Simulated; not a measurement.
Runs of the program on MgS3. Symmetry: Pmm2, No. 25, orthorhombic system. The conventional cell has a = 4.231 Å, b = 4.830 Å, c = 3.664 Å, α = 90.00°, β = 90.00°, γ = 90.00°. S (site symmetry mm2) has 2 S at 2.44 Å and 2 Mg at 2.69 Å as nearest neighbours. S (site symmetry mm2) has 2 S at 2.25 Å and 2 Mg at 2.56 Å as nearest neighbours. S (site symmetry mm2) has 4 S at 2.25 to 2.44 Å as nearest neighbours. Mg (site symmetry mm2) is surrounded by 6 S at 2.56 to 2.91 Å. The cell comes from a database or a generator and needn't be the stable form of this composition.

```csv
task,level,k mesh,cutoff (eV),atoms under strain,points for each segment of the path,pressure (GPa),V0 of scaled cells (Å³/atom),B0 (GPa),largest force (eV/Å)
equation of state,r2SCAN,6 × 6 × 7,500,-,-,-,18.70,74,-
elastic constants,PBEsol,6 × 6 × 6,420,relaxed,-,(a),-,-,-
band structure,LDA,6 × 6 × 7,420,-,14,-3.5,-,-,(c)
band structure,r2SCAN,6 × 6 × 7,500,-,14,(b),-,-,0.04
equation of state,LDA,6 × 6 × 7,420,-,-,-,17.83,80,-
```

Alike in all rows: potentials or basis built-in PAW; no spin polarisation; cell as given; smearing fermi-dirac 0.05 eV.

Problem. Estimate the missing entries.

Solution. (a) -1.9; (b) -0.1; (c) 0.05.

Caveats: the PAW data sets come from PBE, with cores solved anew for the run's functional, which leaves a small shift of forces and pressure (some runs); the cell was scaled at fixed shape and fractional positions, which overstates the stiffness of a crystal with free parameters, most of all of layers and chains (some runs); the PAW data sets were made with another functional, which shifts forces and pressure a little (some runs).

Wall time of the runs with 4 atoms in the input: LDA band structure, 19 s; r2SCAN band structure, 26 s; LDA equation of state, 34 s; r2SCAN equation of state, 83 s; PBEsol elastic-constant run, 5.5 min. They ran on 2 threads of Arm Neoverse V1. Launch command of the longest: `dft run input.yaml --threads 2 --pin off --max-ram 5632MiB --backend cpu --events-out ev --progress --plain --runs-dir out`. Each time covers all that its run computed. The hosts were shared with other jobs. The program was a development build.
